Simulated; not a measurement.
The system is Cr.

```
CELL_PARAMETERS angstrom
2.71400 0.00000 0.00000
-1.35700 2.35039 0.00000
0.00000 0.00000 4.41000
ATOMIC_POSITIONS crystal
Cr 0.66667 0.33333 0.75000
Cr 0.33333 0.66667 0.25000
```

This isn't the form of Cr at room conditions, which is bcc.

* Program: an electronic-structure code
* Task: single point
* Functional: PBEsol
* Potentials or basis: all-electron LAPW, scalar-relativistic
* Cutoff: 255 eV (chosen from the basis error)
* Basis error allowed: 0.001 eV/atom
* k mesh: 11 × 11 × 6
* Occupations: fermi-dirac, width 0.05 eV
* Spin: collinear spin, ferromagnetic start
* Starting moments: [3.0, 3.0] μB

On this cell: pressure -32.1 GPa; largest force under 0.003 eV/Å; net moment 1.65 μB per cell; site moments Cr +0.79 μB; band gap on the k mesh none (metal or under the smearing width).

The same run follows on a disturbed copy (atoms moved at random, drawn with an rms of 0.05 Å):

```
Cr
1.0
     2.71400    0.00000    0.00000
    -1.35700    2.35039    0.00000
     0.00000    0.00000    4.41000
Cr
2
Cartesian
  1.3866 0.7851 3.2815
  0.0005 1.5516 1.1229
```

Task: What changes?

Result: The energy (extrapolated to zero smearing) moves by +1.0 meV/atom; pressure -31.8 GPa; largest force 0.125 eV/Å; net moment 1.74 μB per cell; site moments Cr +0.83 μB; band gap on the k mesh none (metal or under the smearing width).

Forces on the atoms (eV/Å):
```
Cr   0.034  0.020  0.119
Cr  -0.034 -0.020 -0.119
```

Stress tensor (GPa, compression positive):
```
-32.85   0.47   0.04
  0.47 -33.39   0.03
  0.04   0.03 -29.02
```

Caveats: the pressure on the cell as given is tens of GPa (some runs); the cell as given lies far from equilibrium (some runs).

Run times: of two timed runs behind this (PBEsol single point; inputs of 2 atoms), the shorter took 10 s of wall time and the longer 76 s, on 2 threads of AMD EPYC 9R45 (Zen 5). Launch command: `dft run input.yaml --threads 2 --pin off --max-ram 6144MiB --backend cpu --events-out ev --progress --plain --runs-dir out`. The hosts were shared, so the times are rough. The program was a development build.
